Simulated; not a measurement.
Density of states of Hf3N4 (Fd-3m, a = 9.005 Å, b = 9.005 Å, c = 9.005 Å, α = 90.00°, β = 90.00°, γ = 90.00°), in states per eV and primitive cell, averaged over bins of 0.3 eV. Computed with DFT PBEsol, scalar-relativistic, plane waves, PAW.

Cutoff 420 eV; k points 6×6×6 on the computed 14-atom cell (Γ-centred); Gaussian smearing, width 0.02 eV; no spin polarisation.

The cell is relaxed at this level. The states (both spins) are summed by tetrahedra on a 9×9×9 mesh at the self-consistent density. Energies are bin centres; the table starts no lower than −8 eV and ends at 6 eV, or lower where the solved bands end.

The gap is 0.78 eV at this level, with the zero inside it.

| E − E_F (eV) | total | N 2p | Hf 5d | Hf 6s | N 2s |
| --- | --- | --- | --- | --- | --- |
| -6.30 | 0.27 | 0.13 | 0.11 | 0.03 | 0.00 |
| -6.00 | 0.62 | 0.30 | 0.23 | 0.05 | 0.01 |
| -5.70 | 1.00 | 0.50 | 0.37 | 0.07 | 0.02 |
| -5.40 | 2.26 | 1.18 | 0.81 | 0.14 | 0.06 |
| -5.10 | 6.80 | 3.74 | 2.30 | 0.47 | 0.12 |
| -4.80 | 12.52 | 7.13 | 3.95 | 0.99 | 0.17 |
| -4.50 | 7.56 | 4.46 | 2.19 | 0.61 | 0.11 |
| -4.20 | 8.16 | 4.99 | 2.50 | 0.38 | 0.07 |
| -3.90 | 13.47 | 8.41 | 4.36 | 0.21 | 0.10 |
| -3.60 | 14.79 | 9.38 | 4.83 | 0.11 | 0.11 |
| -3.30 | 9.07 | 5.77 | 2.96 | 0.12 | 0.08 |
| -3.00 | 12.97 | 8.82 | 3.61 | 0.21 | 0.11 |
| -2.70 | 11.60 | 8.07 | 3.15 | 0.10 | 0.06 |
| -2.40 | 9.84 | 7.25 | 1.92 | 0.21 | 0.13 |
| -2.10 | 11.91 | 8.84 | 2.28 | 0.18 | 0.19 |
| -1.80 | 10.99 | 8.50 | 1.80 | 0.14 | 0.16 |
| -1.50 | 5.87 | 4.61 | 0.89 | 0.09 | 0.10 |
| -1.20 | 6.07 | 5.03 | 0.70 | 0.07 | 0.08 |
| -0.90 | 8.89 | 7.77 | 0.70 | 0.05 | 0.07 |
| -0.60 | 5.29 | 4.87 | 0.19 | 0.01 | 0.02 |
| -0.30 | 0.06 | 0.06 | 0.00 | 0.00 | 0.00 |
| 0.00 | 0.00 | 0.00 | 0.00 | 0.00 | 0.00 |
| 0.30 | 0.00 | 0.00 | 0.00 | 0.00 | 0.00 |
| 0.60 | 0.22 | 0.02 | 0.20 | 0.00 | 0.00 |
| 0.90 | 0.53 | 0.07 | 0.45 | 0.00 | 0.00 |
| 1.20 | 0.85 | 0.13 | 0.71 | 0.01 | 0.00 |
| 1.50 | 1.23 | 0.20 | 1.00 | 0.02 | 0.00 |
| 1.80 | 2.59 | 0.39 | 2.07 | 0.08 | 0.01 |
| 2.10 | 4.72 | 0.68 | 3.71 | 0.20 | 0.03 |
| 2.40 | 6.23 | 1.04 | 4.68 | 0.33 | 0.05 |
| 2.70 | 4.88 | 0.66 | 3.89 | 0.12 | 0.09 |
| 3.00 | 4.68 | 0.53 | 3.75 | 0.15 | 0.10 |
| 3.30 | 8.35 | 0.87 | 6.66 | 0.24 | 0.15 |
| 3.60 | 10.50 | 1.06 | 8.60 | 0.27 | 0.18 |
| 3.90 | 12.04 | 1.37 | 8.69 | 0.65 | 0.57 |
| 4.20 | 13.43 | 1.96 | 9.19 | 0.66 | 0.65 |
| 4.50 | 10.95 | 1.67 | 7.88 | 0.42 | 0.39 |
| 4.80 | 7.20 | 1.37 | 4.85 | 0.27 | 0.29 |
| 5.10 | 9.81 | 2.25 | 6.16 | 0.52 | 0.36 |
| 5.40 | 10.01 | 2.14 | 6.83 | 0.34 | 0.22 |
| 5.70 | 9.80 | 1.77 | 7.35 | 0.25 | 0.11 |

The columns after the total are the main Löwdin projections on the occupied valence shells of the potentials; 3 others are left out. The rest of the total lies in those, in shells that are empty in the free atom, which aren't projected, and between the atoms.

Spin-orbit coupling is left out, which matters for the bands of heavy elements.

Whether Hf3N4 exists in this form wasn't checked.

Cost: 1 run of about 1.3 core-minutes, on Oxide Virtual Turin-like Processor (Zen 5) (shared hosts).